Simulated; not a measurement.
Clean, relaxed (001) surface of P, space group Cmce (No. 64) (top face towards +c; atoms held fixed, by place in the list: 1, 2, 3, 4, 5, 6):

```xyz
12
Lattice="6.6450 0.0000 0.0000 -1.6613 5.0958 0.0000 0.0000 0.0000 22.6511" Properties=species:S:1:pos:R:3 pbc="T T T"
P     1.6613    4.0116    8.5000
P     4.9838    4.0116    8.5000
P     0.0000    4.0116    9.9842
P     3.3225    4.0116    9.9842
P     1.6613    1.0842   10.5834
P     4.9838    1.0842   10.5834
P    -0.0002    0.9774   12.0751
P     3.3224    0.9774   12.0751
P     1.6560    3.8829   12.4286
P     4.9785    3.8829   12.4286
P    -0.0066    3.5093   13.8037
P     3.3159    3.5093   13.8037
```

Theory: DFT PBE+D3(BJ), scalar-relativistic, plane waves, PAW. Cutoff 420 eV; k points 5×6×1 on the computed 12-atom cell (Γ-centred); Gaussian smearing, width 0.10 eV; no spin polarisation. A dipole correction removes the field between periodic images along c.

BH3 is put at the bridge (P-P) at (0.67, 0.19) site, one adsorbate per 33.9 Å², and relaxed. E_ads counts from the clean slab and the free adsorbate (spin-polarised where it has unpaired electrons); negative means bound. Heights count from the highest slab atom after relaxation. Bonded neighbours lie within 1.25 times the sum of covalent radii (1.35 for H) and, on that scale, within 12 % of the closest. With the adsorbate the cell is lengthened along c to keep the vacuum.

**Question.** How strongly does it bind, and where does its anchoring atom end?

**Answer.** -2.89 eV; at (0.59, 0.32), 2 bonded neighbours (P).

**Question.** How high does its anchoring atom sit over the highest slab atom, and what is the shortest contact with the surface?

**Answer.** -0.01 Å; H–P 1.43 Å.

**Question.** The clean face has a work function of 5.08 eV. How does the adsorbate change it?

**Answer.** By -0.28 eV.

**Question.** Does the adsorbate stay in one piece?

**Answer.** No, it dissociates on the surface.

Each end is the local minimum or symmetric point that its start leads to. The slab is only 5.7 Å thick, so the energies aren't converged with thickness.

For at least one of the starts the bottom face's work function also shifts by over 0.1 eV: the slab is too thin to screen the adsorbate, so the work functions aren't converged with thickness.

Wall times, where recorded: PBE+D3(BJ) cell relaxation (4 atoms), 1.7 min on one thread; PBE+D3(BJ) relaxation (5 runs, 4 to 16 atoms), 72 s to 20 min each on 1 to 4 threads. They ran on Intel Xeon Platinum 8375C (Ice Lake) or Intel Xeon Platinum 8488C (Sapphire Rapids), where recorded. Launch command of the longest: `dft run input.yaml --threads 2 --pin off --max-ram 5120MiB --backend cpu --events-out ev --progress --plain --runs-dir out`. The times give a sense of scale, and aren't a controlled comparison. Some hosts were shared, so the times are rough. The program was a development build.
